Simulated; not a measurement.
# ZnPt: one contact scaled

The task here is to estimate one member of a computed series from the others.

Computed with an electronic-structure code (DFT, PBE, PAW with the program's default frozen-core files, scalar-relativistic, unless a step's input says otherwise).

4 further runs of the same task are left out: 4 that didn't finish.

### The system as given

The structure is tetragonal, space group P4/mmm (No. 123). The conventional cell has a = 2.851 Å, b = 2.851 Å, c = 3.495 Å, α = 90.00°, β = 90.00°, γ = 90.00°. Zn (site symmetry 4/mmm) is surrounded by 8 Pt at 2.67 Å and 4 Zn at 2.85 Å. Pt (site symmetry 4/mmm) has 8 Zn at 2.67 Å and 4 Pt at 2.85 Å as nearest neighbours.

Coordinates:

```cif
data_structure
_symmetry_space_group_name_H-M 'P4/mmm'
_symmetry_Int_Tables_number 123
_cell_length_a 2.8509
_cell_length_b 2.8509
_cell_length_c 3.4946
_cell_angle_alpha 90.000
_cell_angle_beta 90.000
_cell_angle_gamma 90.000
_cell_volume 28.40
loop_
_atom_site_label
_atom_site_type_symbol
_atom_site_symmetry_multiplicity
_atom_site_Wyckoff_symbol
_atom_site_fract_x
_atom_site_fract_y
_atom_site_fract_z
_atom_site_occupancy
Zn1 Zn 1 d 0.50000 0.50000 0.50000 1
Pt1 Pt 1 a 0.00000 0.00000 0.00000 1
```

The file gives the conventional cell by its symmetry; the runs use the cell typed in the input.

Atoms are numbered in the order of the input: Zn1, Pt2.

Set-up of the first run:

File input.yaml:

```yaml
crystal:
  lattice:
    - [2.8508629653, 0.0, 0.0]
    - [0.0, 2.8508629653, 0.0]
    - [0.0, 0.0, 3.49456488]
  atoms:
    - { symbol: Zn, position: [0.5, 0.5, 0.5] }
    - { symbol: Pt, position: [0.0, 0.0, 0.0] }
kpoints:
  mp_grid: { grid: [11, 11, 9] }
scf:
  occupations: { method: fermi_dirac, width: 0.05 }
hamiltonian:
  xc: pbe
  pseudopotentials: { kind: paw }
output:
  forces: true
  stress: true
  eigenvalues: true
  efg: { contact_densities: true }
  populations: true
```

Command:

```
$ dft run input.yaml --threads 1 --pin off --max-ram 2048MiB --backend cpu --events-out ev --progress --plain --runs-dir out
```

Among the steps run: Shortest bond scaled by 1, PAW; Shortest bond scaled by 0.88, PAW; Shortest bond scaled by 0.76, PAW; Shortest bond scaled by 0.7, PAW; Shortest bond scaled by 0.64, PAW; Shortest bond scaled by 0.64, PAW (partial_waves polarizable).

One of the session's tables, all rows but one given; the rest of the session is left out.

```
                         method  length (Å)  F from the given length (eV/cell)  force along the bond (eV/Å)  pressure (GPa)  largest force (eV/Å)
                            PAW       1.707                              8.970                       37.809          135.95                37.841
                            PAW       1.867                              4.487                       20.005           81.01                20.049
                            PAW       2.027                              2.140                       10.316           46.58                10.370
                            PAW       2.348                              0.348                        2.504           13.53                 2.552
                            PAW       2.668                                  ?                            ?               ?                     ?
PAW (partial_waves polarizable)       1.707                                  –                       37.760          135.81                37.791
```

**Question.** Estimate the row for PAW, 2.668.

**Answer.** F from the given length (eV/cell): 0.000; force along the bond (eV/Å): 0.000; pressure (GPa): 5.12; largest force (eV/Å): 0.000.

To keep in mind: Warnings in the runs' records: gradients without spin orbit.

Cost: 6 timed runs behind this (inputs of 2 atoms) needed 6.4 to 26 s of wall time each (median 23 s), on one thread of Arm Neoverse V1. The hosts were shared, and the program was a development build.
